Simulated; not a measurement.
A plane-wave DFT run (scalar-relativistic PAW potentials unless the input names others): input and command.

```yaml
crystal:
  lattice:
    - [3.2184289164, 0.0, 0.0]
    - [-1.6092144582, 2.7872412019, 0.0]
    - [0.0, 0.0, 5.2430304702]
  atoms:
    - { symbol: Ga, position: [0.3566366288, 0.6666666667, 0.9991316875] }
    - { symbol: Ga, position: [0.6899699621, 0.3333333333, 0.4991316875] }
    - { symbol: "N", position: [0.3333333333, 0.6666666667, 0.3758683125] }
    - { symbol: "N", position: [0.6666666667, 0.3333333333, 0.8758683125] }
basis:
  ecutwfc: "20 eV"
kpoints:
  mp_grid: { grid: [12, 12, 6] }
hamiltonian:
  xc: pbe
scf:
  occupations: { method: gaussian, width: 0.05 }
  max_iter: 50
output:
  forces: true
  eigenvalues: true
  stress: true
```

```bash
dft run input.yaml --threads 1 --pin off --max-ram 2560MiB --backend cpu --events-out ev --progress --plain --runs-dir out
```

Task: What is wrong with this input?

Result: The program refuses it, because of a cutoff far too low (basis.ecutwfc: 420 → "20 eV"). With the sound run's settings it is accepted.

Abridged log:
```
Error: inconsistent input (basis.ecutwfc, kpoints): the smallest per-k basis holds n_pw = 4 plane waves (k-point 3, counted from 0 among those solved) but the deck needs at least 19 band(s) per channel, and no run solves more bands than the smallest per-k basis has plane waves; raise basis.ecutwfc until the smallest per-k basis, which caps the automatic band count, holds at least 19 plane waves
```